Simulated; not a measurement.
**BiPd: pressure against volume**

BiPd, P6_3/mmc, a = 4.255 Å, c = 5.643 Å. The structure is a COD entry; whether it is the stable form wasn't checked. The program: PBEsol, PAW, 420 eV, Γ-centred 12×12×8 mesh on 4 atoms, Gaussian smearing 0.10 eV; no spin polarisation. Shape and atoms are relaxed at each volume; pressure is positive in compression.

| V (Å³/atom) | P (GPa) |
| --- | --- |
| 20.786 | 7.59 |
| 21.450 | 3.45 |
| 22.113 | 0.00 |
| 22.777 | -2.90 |
| 23.440 | ? |

Q: Take V0 = 22.113 Å³/atom, fit the third-order Birch–Murnaghan form to the other rows, and predict the missing pressure.

A: With the Eulerian strain f = ½[(V0/V)^(2/3) − 1] and y = P/[3f(1 + 2f)^(5/2)], the form is the line y = B0 + 1.5 B0 (B0′ − 4) f. Rows (f, y): 0.02106, 108.4; 0.01025, 106.6; -0.00977, 103.9. Means f = 0.007180, y = 106.30; Σ(Δf)² = 0.0004894, ΣΔfΔy = 0.07075; the slope is their ratio. y = 105.3 + 144.6 f GPa, so B0 = 105.3 GPa and B0′ = 4 + 2 × (144.6)/(3 × 105.3) = 4.92. At V = 23.440, f = -0.01905, y = 102.55 and P = -5.32 GPa. The run gave -5.32 GPa, the same to the digits shown. The form still works here, 33 % of the fitted range beyond its end.

Spin–orbit coupling is left out, which can shift energies with elements as heavy as these.

Wall-clock times with 4 atoms in the input, where recorded: PBEsol fixed-volume relaxation (4 runs), 29 to 37 s each; PBEsol cell relaxation, 77 s. They ran on one thread of Arm Neoverse V2. Each time covers all that its run computed. The hosts were shared, so the times are rough. The program was a development build.
